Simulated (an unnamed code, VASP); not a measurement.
**MgZn2O3 in VASP and in the unnamed code**

```
CELL_PARAMETERS angstrom
3.05260 0.00000 0.00000
-1.52630 2.64363 0.00000
0.00000 0.00000 7.45204
ATOMIC_POSITIONS crystal
Mg 0.00000 0.00000 0.00000
Zn 0.33333 0.66667 0.66842
Zn 0.66667 0.33333 0.33158
O 0.33333 0.66667 0.16070
O 0.66667 0.33333 0.83930
O 0.00000 0.00000 0.50000
```

Alike in both runs: task single point; functional PBE; k mesh 12 × 12 × 4; occupations gaussian, width 0.02 eV; no spin polarisation.

```csv
,VASP,unnamed code
version,VASP 6.6.1,unnamed code
potentials or method,"VASP PAW PBE potentials, release 64 (Mg, Zn, O)","scalar-relativistic, plane waves, PAW"
plane-wave cutoff (eV),520,420
valence electrons in the cell,44,52
```

VASP gave:

```
gap on the k mesh at the Fermi level (eV) : 1.69
least direct gap on the mesh (eV)         : 1.69
pressure (GPa)                            : -0.4
rms of the force components (eV/Å)        : 0.026
```

Which values does the unnamed code return?

gap on the k mesh at the Fermi level (eV): 1.72; least direct gap on the mesh (eV): 1.72; pressure (GPa): -0.8; rms of the force components (eV/Å): 0.007.

Atom by atom the forces differ by 0.023 eV/Å (rms over components). The two sets of potentials don't hold the same shells in valence.
